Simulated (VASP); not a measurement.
SiO2:

```
Si O
1.0
     5.02117    0.00000    0.00000
    -2.51059    4.34846    0.00000
     0.00000    0.00000    5.51020
Si O
3 6
Direct
  0.00000 0.47666 0.33333
  0.52334 0.52334 0.00000
  0.47666 0.00000 0.66667
  0.15935 0.74464 0.53826
  0.58529 0.84065 0.87159
  0.25536 0.41471 0.20493
  0.41471 0.25536 0.79507
  0.84065 0.58529 0.12841
  0.74464 0.15935 0.46174
```

The cell comes from a database or a generator and needn't be the stable form of this composition.

Program: VASP 6.6.1. Alike in all runs: task band structure; no spin polarisation; cell as given; cutoff (eV) 450; smearing gaussian 0.02 eV. Hardware: 4 MPI ranks on Intel(R) Xeon(R) Platinum 8559C (Emerald Rapids), with other jobs on the host.

Question: Order these runs on this cell by their wall time, lowest first.
A. level LDA; potentials or basis VASP PAW LDA potentials, release 64 (Si, O); k mesh 8 × 8 × 6
B. level r2SCAN; potentials or basis VASP PAW PBE potentials, release 64 (Si, O); k mesh 8 × 8 × 6
C. level PBE0; potentials or basis VASP PAW PBE potentials, release 64 (Si, O); k mesh 6 × 6 × 4; grid for exact exchange (PRECFOCK) Fast; exchange at q = 0 truncated

Answer: A (55 s), B (160 s), C (5600 s).

Runs at the PBE level aren't shown here.
